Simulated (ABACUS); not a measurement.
# TaS2 (R3m) in ABACUS: equation of state

How stiff is TaS2 in PBE, and what volume does it want? The cell is scaled to several volumes.

Everything below comes from runs of ABACUS 3.10.1. Logs are shortened: lines on timing, memory, paths and dates and some standing lists are left out, and cuts for length are marked.

**1. The structure**

It takes space group R3m (No. 160, trigonal). The conventional cell has a = 3.338 Å, b = 3.338 Å, c = 18.985 Å, α = 90.00°, β = 90.00°, γ = 120.00°. Ta (site symmetry 3m) is surrounded by 6 S at 2.47 Å. S (site symmetry 3m) has 3 Ta at 2.47 Å as nearest neighbours. S (site symmetry 3m) has 3 Ta at 2.47 Å as nearest neighbours.

Measurements of this composition are mostly on another form, of space group No. 194.

**2. Equation of state, PBE, 19.13 Å³/atom (volume scaled by 0.94)**

Input file INPUT:

```
INPUT_PARAMETERS
suffix              TaS2
calculation         scf
basis_type          pw
pseudo_dir          ./
symmetry            1
dft_functional      pbe
ecutwfc             58
pseudo_rcut         10
nspin               1
nbands              17
ks_solver           dav
smearing_method     fd
smearing_sigma      0.00367493
scf_thr             1e-08
scf_nmax            100
mixing_type         broyden
mixing_beta         0.7
cal_force           1
cal_stress          1
kpar                4
```

Input file STRU:

```
ATOMIC_SPECIES
Ta 180.9479 Ta.upf
S 32.0600 S.upf

LATTICE_CONSTANT
1.8897261246

LATTICE_VECTORS
1.6347460483 0.9438210711 6.1992260361
-1.6347460483 0.9438210711 6.1992260361
0.0000000000 -1.8876421421 6.1992260361

ATOMIC_POSITIONS
Direct

Ta
0.0
1
0.1667489900 0.1667489900 0.1667489900 1 1 1

S
0.0
2
0.4184459300 0.4184459300 0.4184459300 1 1 1
0.5818050800 0.5818050800 0.5818050800 1 1 1
```

Input file KPT:

```
K_POINTS
0
Gamma
9 9 9 0 0 0
```

Potentials or basis: PseudoDojo NC SR 0.4.1 PBE standard, plane waves.

Command:

```console
$ OMP_NUM_THREADS=1 mpirun -np 4 abacus > log
```

running log:

```text
ABACUS v3.10.1

               Atomic-orbital Based Ab-initio Computation at UStc

 ------------------------------------------------------------------------------------

 READING GENERAL INFORMATION
                           global_out_dir = OUT.TaS2/
                           global_in_card = INPUT
                               pseudo_dir = ./
[... 8 lines left out ...]

 READING ATOM TYPE 1
                               atom label = Ta
                      L=0, number of zeta = 1
                      L=1, number of zeta = 1
                      L=2, number of zeta = 1
             number of atom for this type = 1

 READING ATOM TYPE 2
                               atom label = S
                      L=0, number of zeta = 1
                      L=1, number of zeta = 1
                      L=2, number of zeta = 1
             number of atom for this type = 2

                        TOTAL ATOM NUMBER = 3
DIRECT COORDINATES
    atom                   x                   y                   z     mag                  vx                  vy                  vz
taud_Ta1            0.1667489900        0.1667489900        0.1667489900  0.0000        0.0000000000        0.0000000000        0.0000000000
taud_S1            0.4184459300        0.4184459300        0.4184459300  0.0000        0.0000000000        0.0000000000        0.0000000000
taud_S2            0.5818050800        0.5818050800        0.5818050800  0.0000        0.0000000000        0.0000000000        0.0000000000

                          Volume (Bohr^3) = 387.28
                             Volume (A^3) = 57.3889

 Lattice vectors: (Cartesian coordinate: in unit of a_0)
             +1.63475           +0.943821            +6.19923
             -1.63475           +0.943821            +6.19923
                   +0            -1.88764            +6.19923
 Reciprocal vectors: (Cartesian coordinate: in unit of 2 pi/a_0)
            +0.305858           +0.176587          +0.0537702
            -0.305858           +0.176587          +0.0537702
                   +0           -0.353174          +0.0537702
 The esolver type has been set to : ksdft_pw

                PAO radial cut off (Bohr) = 10

 Read in pseudopotential file is Ta.upf
                     pseudopotential type = NC
          exchange-correlation functional = PBE
                 nonlocal core correction = 1
                        valence electrons = 13
                                     lmax = 3
                           number of zeta = 4
                     number of projectors = 8
                           L of projector = 0
                           L of projector = 0
                           L of projector = 1
                           L of projector = 1
                           L of projector = 2
                           L of projector = 2
                           L of projector = 3
                           L of projector = 3
                PAO radial cut off (Bohr) = 10

 Read in pseudopotential file is S.upf
                     pseudopotential type = NC
          exchange-correlation functional = PBE
                 nonlocal core correction = 1
                        valence electrons = 6
                                     lmax = 2
                           number of zeta = 2
                     number of projectors = 6
                           L of projector = 0
                           L of projector = 0
                           L of projector = 1
                           L of projector = 1
                           L of projector = 2
                           L of projector = 2
     initial pseudo atomic orbital number = 18

 SETUP THE ELECTRONS NUMBER
            electron number of element Ta = 13
      total electron number of element Ta = 13
             electron number of element S = 6
       total electron number of element S = 12
            AUTOSET number of electrons:  = 25
                           occupied bands = 13
                                   NBANDS = 17
                                   NLOCAL = 27

%%%%%%%%%%%%%%%%%%%%%%%%%%%%%%%%%%%%%%%%%%%%%%%%%%%%%%%%%%%%%%%%%%%%%%%%%%%%%%%%%%%%%%%%%%%%%%%%%%%%%%%%%%
 Warning: the number of valence electrons in pseudopotential > 5 for Ta: [Xe] 4f14 5d3 6s2
 Pseudopotentials with additional electrons can yield (more) accurate outcomes, but may be less efficient.
 If you're confident that your chosen pseudopotential is appropriate, you can safely ignore this warning.
%%%%%%%%%%%%%%%%%%%%%%%%%%%%%%%%%%%%%%%%%%%%%%%%%%%%%%%%%%%%%%%%%%%%%%%%%%%%%%%%%%%%%%%%%%%%%%%%%%%%%%%%%%

 SETUP THE PLANE WAVE BASIS
 energy cutoff for charge/potential (unit:Ry) = 232
            fft grid for charge/potential = [ 60, 60, 60 ]
                        fft grid division = [ 1, 1, 1 ]
        big fft grid for charge/potential = [ 60, 60, 60 ]
                                     nbxx = 216000
                                     nrxx = 216000

 SETUP PLANE WAVES FOR CHARGE/POTENTIAL
                    number of plane waves = 23061
                         number of sticks = 1343

 PARALLEL PW FOR CHARGE/POTENTIAL
     PROC   COLUMNS(POT)             PW
        1           1343          23061
 --------------- sum -------------------
        1           1343          23061
                            number of |g| = 1823
                                  max |g| = 20.9823
                                  min |g| = 0

----------- Double Check Mixing Parameters Begin ------------
mixing_type: broyden
mixing_beta: 0.7
mixing_gg0: 1
mixing_gg0_min: 0.1
mixing_ndim: 8
----------- Double Check Mixing Parameters End ------------

 LATTICE VECTORS: (CARTESIAN COORDINATE: IN UNIT OF A0)
             +1.63475           +0.943821            +6.19923
             -1.63475           +0.943821            +6.19923
                   +0            -1.88764            +6.19923
                       right hand lattice = 1
                                   NORM_A = 6.48025
                                   NORM_B = 6.48025
                                   NORM_C = 6.48025
                           ALPHA (DEGREE) = 29.2233
                           BETA  (DEGREE) = 29.2233
                           GAMMA (DEGREE) = 29.2233

 The lattice vectors have been changed (STRU_SIMPLE.cif)
[... 17 lines left out ...]
                                       S1 = 3
                                       S3 = 0
                                       S4 = 0
                                       S6 = 0
                              POINT GROUP = C_3v
                                       C2 = 0
                                       C3 = 2
                                       C4 = 0
                                       C6 = 0
                                       S1 = 3
                                       S3 = 0
                                       S4 = 0
                                       S6 = 0
               POINT GROUP IN SPACE GROUP = C_3v

 SETUP K-POINTS
                                    nspin = 1
                   Input type of k points = Monkhorst-Pack(Gamma)
                                   nkstot = 729
                       right hand lattice = 1
(for reciprocal lattice: )
                             BRAVAIS TYPE = 7
                     BRAVAIS LATTICE NAME = 07. Rhombohedral (Trigonal) cell
                                    ibrav = 7
                       right hand lattice = 1
(for k-lattice: )
                             BRAVAIS TYPE = 7
                     BRAVAIS LATTICE NAME = 07. Rhombohedral (Trigonal) cell
                                    ibrav = 7
                       right hand lattice = 1
                        ROTATION MATRICES = 12
                               nkstot_ibz = 85
K-POINTS REDUCTION ACCORDING TO SYMMETRY
     IBZ    DIRECT_X    DIRECT_Y    DIRECT_Z  WEIGHT  ibz2bz
       1  0.00000000  0.00000000  0.00000000  0.0014       0
       2  0.11111111  0.00000000  0.00000000  0.0082       1
       3  0.22222222  0.00000000  0.00000000  0.0082       2
       4  0.33333333  0.00000000  0.00000000  0.0082       3
       5  0.44444444  0.00000000  0.00000000  0.0082       4
       6  0.11111111  0.11111111  0.00000000  0.0082      10
[... 22 lines left out ...]
      29  0.11111111  0.11111111  0.44444444  0.0082      94
      30 -0.11111111 -0.11111111  0.44444444  0.0082      95
[... 55 further k points ...]

                               nkstot now = 85
[... K-POINTS DIRECT COORDINATES: 85 rows ...]

           k-point number in this process = 22
       minimum distributed K point number = 21
[... stars of the k points ...]

[... K-POINTS CARTESIAN COORDINATES: 22 rows ...]

[... K-POINTS DIRECT COORDINATES: 22 rows ...]

 SETUP PLANE WAVES FOR WAVE FUNCTIONS
     energy cutoff for wavefunc (unit:Ry) = 58
              fft grid for wave functions = [ 60, 60, 60 ]
                    number of plane waves = 3865
                         number of sticks = 411

 PARALLEL PW FOR WAVE FUNCTIONS
     PROC   COLUMNS(POT)             PW
        1            411           3865
 --------------- sum -------------------
        1            411           3865

 SETUP NONLOCAL PSEUDOPOTENTIALS IN PLANE WAVE BASIS
 Ta non-local projectors:
 projector 1 L=0
 projector 2 L=0
 projector 3 L=1
 projector 4 L=1
 projector 5 L=2
 projector 6 L=2
 projector 7 L=3
 projector 8 L=3
 S non-local projectors:
 projector 1 L=0
 projector 2 L=0
 projector 3 L=1
 projector 4 L=1
 projector 5 L=2
 projector 6 L=2
      TOTAL NUMBER OF NONLOCAL PROJECTORS = 68

 Init Non-Local PseudoPotential table :
 Init Non-Local-Pseudopotential done.

                                     npwx = 2911

 Make real space PAO into reciprocal space.
       max mesh points in Pseudopotential = 1001
     dq(describe PAO in reciprocal space) = 0.01
                                    max q = 918

 number of pseudo atomic orbitals for Ta is 4
WARNING: norm of atomic wavefunction # 3 of atomic type Ta is 0.999937, renormalized
WARNING: norm of atomic wavefunction # 4 of atomic type Ta is 0.999865, renormalized

 number of pseudo atomic orbitals for S is 2
WARNING: norm of atomic wavefunction # 2 of atomic type S is 0.999996, renormalized

 -------------------------------------------
 SELF-CONSISTENT
 -------------------------------------------
                                 init_chg = atomic

 PW ALGORITHM --------------- ION=   1  ELEC=   1--------------------------------
 Notice: Threshold on eigenvalues was too large.
 hsover_error=0.25 > DRHO=0.127155
 Origin diag ethr = 0.01
 New diag ethr = 0.000508622

 Density error is 0.128777748858
                          Error Threshold = 0.000508621792334
----------------------------------------------------------
     Energy           Rydberg                 eV
----------------------------------------------------------
 E_KohnSham     -174.5443479657      -2374.7976860286
 E_Harris       -174.8055814507      -2378.3519499331
 E_Fermi        0.7032526364         9.5682429879
----------------------------------------------------------
[... 99 lines left out ...]
 Density error is 3.56297127465e-11
                          Error Threshold = 4.15312179506e-11
----------------------------------------------------------
     Energy           Rydberg                 eV
----------------------------------------------------------
 E_KohnSham     -174.5784550408      -2375.2617365916
 E_KS(sigma->0) -174.5777993107      -2375.2528149266
 E_Harris       -174.5784438207      -2375.2615839342
 E_band         -13.9505466144       -189.8069241703
 E_one_elec     -71.5422358720       -973.3820555190
 E_Hartree      45.1777306529        614.6745595882
 E_xc           -42.4756841790       -577.9113312832
 E_Ewald        -105.7369541826      -1438.6250660477
 E_entropy(-TS) -0.0013114601        -0.0178433299
 E_descf        0.0000000000         0.0000000000
 E_exx          0.0000000000         0.0000000000
 E_Fermi        0.7089989254         9.6464252617
----------------------------------------------------------

 charge density convergence is achieved
 final etot is -2375.2617366 eV
 EFERMI = 9.6464252617 eV

 STATE ENERGY(eV) AND OCCUPATIONS    NSPIN == 1
 1/22 kpoint (Cartesian) = 0.0000 0.0000 0.0000 (2897 pws)
       1       -58.1113     0.00274348
       2       -24.6756     0.00274348
       3       -24.5072     0.00274348
       4       -24.5072     0.00274348
       5       -4.80418     0.00274348
       6       -2.76323     0.00274348
[... 9 lines left out ...]
      16        13.3889    8.53430e-36
[... 82 lines left out ...]
       4       -24.5176      0.0164609
       5       -4.60603      0.0164609
       6       -2.74002      0.0164609
[... 9 lines left out ...]
      16        13.2121    1.76081e-33
      17        13.4947    6.17783e-36

[... levels at 16 further k points ...]

------------------------------------------------------------------------------------------
 TOTAL-FORCE (eV/Angstrom)
------------------------------------------------------------------------------------------
                       Ta1         0.0000000000         0.0000000000        -0.0101189162
                        S1         0.0000000000         0.0000000000        -1.1983427370
                        S2         0.0000000000         0.0000000000         1.2084616532
------------------------------------------------------------------------------------------

----------------------------------------------------------------
 TOTAL-STRESS (KBAR)
----------------------------------------------------------------
        96.5187092199         0.0000000000        -0.0000000000
         0.0000000000        96.5187092150        -0.0000000005
        -0.0000000000        -0.0000000005       116.1796225932
----------------------------------------------------------------
 TOTAL-PRESSURE: 103.072347 KBAR

 --------------------------------------------
 !FINAL_ETOT_IS -2375.2617365915739356 eV
 --------------------------------------------
```

Run time: 28 s. Hardware: 4 MPI ranks of AMD EPYC 9R45 (Zen 5), shared host; peak memory 0.52 GiB.

What came out:

```
Free energy            : -2375.2617 eV
Pressure               : 10.3 GPa
Largest force          : 1.208 eV/Å
Band gap on the k mesh : none (metal or under the smearing width)
```

Caveat: forces of over 1 eV/Å show positions far from the minimum, so gaps and moduli don't describe the material at rest.

**3. Equation of state, PBE, 19.54 Å³/atom (volume scaled by 0.96)**

INPUT is that of step 2.

STRU, as its differences from that of step 2:

```diff
@@ -8,5 +8,5 @@
 LATTICE_VECTORS
-1.6347460483 0.9438210711 6.1992260361
--1.6347460483 0.9438210711 6.1992260361
-0.0000000000 -1.8876421421 6.1992260361
+1.6462587237 0.9504679173 6.2428839959
+-1.6462587237 0.9504679173 6.2428839959
+0.0000000000 -1.9009358346 6.2428839959
```

KPT is that of step 2.

Potentials or basis: PseudoDojo NC SR 0.4.1 PBE standard, plane waves.

Command:

```console
$ OMP_NUM_THREADS=1 mpirun -np 4 abacus > log
```

It took 25 s on 4 MPI ranks of AMD EPYC 9R45 (Zen 5), shared host; peak memory 0.52 GiB.

It converged, with:

- Free energy: -2375.3275 eV
- Pressure: 7.0 GPa
- Largest force: 0.838 eV/Å
- Band gap on the k mesh: none (metal or under the smearing width)

**4. Equation of state, PBE, 19.94 Å³/atom (volume scaled by 0.98)**

INPUT is that of step 3.

STRU, as its differences from that of step 3:

```diff
@@ -8,5 +8,5 @@
 LATTICE_VECTORS
-1.6462587237 0.9504679173 6.2428839959
--1.6462587237 0.9504679173 6.2428839959
-0.0000000000 -1.9009358346 6.2428839959
+1.6576125910 0.9570230756 6.2859397289
+-1.6576125910 0.9570230756 6.2859397289
+0.0000000000 -1.9140461512 6.2859397289
```

KPT is that of step 3.

Command:

```console
$ OMP_NUM_THREADS=1 mpirun -np 4 abacus > log
```

It took 37 s on 4 MPI ranks of AMD EPYC 9R45 (Zen 5), shared host; peak memory 0.6 GiB.

Results (log left out):

```yaml
Free_energy: -2375.3694 eV
Pressure: 4.0 GPa
Largest_force: 0.497 eV/Å
Band_gap_on_the_k_mesh: none (metal or under the smearing width)
```

**5. Equation of state, PBE, 20.35 Å³/atom**

INPUT is that of step 4.

STRU, as its differences from that of step 4:

```diff
@@ -8,5 +8,5 @@
 LATTICE_VECTORS
-1.6576125910 0.9570230756 6.2859397289
--1.6576125910 0.9570230756 6.2859397289
-0.0000000000 -1.9140461512 6.2859397289
+1.6688130158 0.9634896439 6.3284135830
+-1.6688130158 0.9634896439 6.3284135830
+0.0000000000 -1.9269792878 6.3284135830
```

KPT is that of step 4.

Command:

```console
$ OMP_NUM_THREADS=1 mpirun -np 4 abacus > log
```

It took 41 s on 4 MPI ranks of AMD EPYC 9R45 (Zen 5), shared host; peak memory 0.6 GiB.

The run converged. Its results:

```yaml
Free_energy: -2375.3897 eV
Pressure: 1.3 GPa
Largest_force: 0.182 eV/Å
Band_gap_on_the_k_mesh: none (metal or under the smearing width)
```

**6. Equation of state, PBE, 20.76 Å³/atom (volume scaled by 1.02)**

INPUT is that of step 5.

STRU, as its differences from that of step 5:

```diff
@@ -8,5 +8,5 @@
 LATTICE_VECTORS
-1.6688130158 0.9634896439 6.3284135830
--1.6688130158 0.9634896439 6.3284135830
-0.0000000000 -1.9269792878 6.3284135830
+1.6798650797 0.9698705560 6.3703248281
+-1.6798650797 0.9698705560 6.3703248281
+0.0000000000 -1.9397411120 6.3703248281
```

KPT is that of step 5.

Potentials or basis: PseudoDojo NC SR 0.4.1 PBE standard, plane waves.

Command:

```console
$ OMP_NUM_THREADS=1 mpirun -np 4 abacus > log
```

Run time: 44 s. Hardware: 4 MPI ranks of AMD EPYC 9R45 (Zen 5), shared host; peak memory 0.6 GiB.

It converged, with:

* Free energy: -2375.3906 eV
* Pressure: -1.1 GPa
* Largest force: 0.114 eV/Å
* Band gap on the k mesh: none (metal or under the smearing width)

**7. Equation of state, PBE, 21.16 Å³/atom (volume scaled by 1.04)**

INPUT is that of step 6.

STRU, as its differences from that of step 6:

```diff
@@ -8,5 +8,5 @@
 LATTICE_VECTORS
-1.6798650797 0.9698705560 6.3703248281
--1.6798650797 0.9698705560 6.3703248281
-0.0000000000 -1.9397411120 6.3703248281
+1.6907736002 0.9761685932 6.4116917329
+-1.6907736002 0.9761685932 6.4116917329
+0.0000000000 -1.9523371864 6.4116917329
```

KPT is that of step 6.

Command:

```console
$ OMP_NUM_THREADS=1 mpirun -np 4 abacus > log
```

Wall time 37 s (4 MPI ranks of AMD EPYC 9R45 (Zen 5), shared host); peak memory 0.6 GiB.

It converged, with:

```yaml
Free_energy: -2375.3739 eV
Pressure: -3.3 GPa
Largest_force: 0.392 eV/Å
Band_gap_on_the_k_mesh: none (metal or under the smearing width)
```

**8. Equation of state, PBE, 21.57 Å³/atom (volume scaled by 1.06)**

INPUT is that of step 7.

STRU, as its differences from that of step 7:

```diff
@@ -8,5 +8,5 @@
 LATTICE_VECTORS
-1.6907736002 0.9761685932 6.4116917329
--1.6907736002 0.9761685932 6.4116917329
-0.0000000000 -1.9523371864 6.4116917329
+1.7015431491 0.9823863952 6.4525316348
+-1.7015431491 0.9823863952 6.4525316348
+0.0000000000 -1.9647727904 6.4525316348
```

KPT is that of step 7.

Command:

```console
$ OMP_NUM_THREADS=1 mpirun -np 4 abacus > log
```

Run time: 37 s. Hardware: 4 MPI ranks of AMD EPYC 9R45 (Zen 5), shared host; peak memory 0.6 GiB.

Results (log left out):

- Free energy: -2375.3414 eV
- Pressure: -5.2 GPa
- Largest force: 0.644 eV/Å
- Band gap on the k mesh: none (metal or under the smearing width)

**9. Equation of state, PBE**

Potentials or basis: PseudoDojo NC SR 0.4.1 PBE standard, plane waves.

No new run: the results of the series are fitted here.

What came out:

```yaml
Equilibrium_volume: 20.57 Å³/atom
Bulk_modulus_at_fixed_shape_and_positions: 122 GPa
Pressure_derivative_of_the_bulk_modulus: 4.2
```

Energy against volume, from the lowest point:
| volume (Å³/atom) | energy (meV/atom) |
| --- | --- |
| 19.130 | 42.95 |
| 19.537 | 21.01 |
| 19.944 | 7.05 |
| 20.351 | 0.28 |
| 20.758 | 0.00 |
| 21.165 | 5.56 |
| 21.572 | 16.40 |

Caveat: the cell was scaled at fixed shape and fractional positions, which overstates the stiffness of a crystal with free parameters, most of all of layers and chains. Spin-orbit coupling is left out, which matters for the levels of Ta.
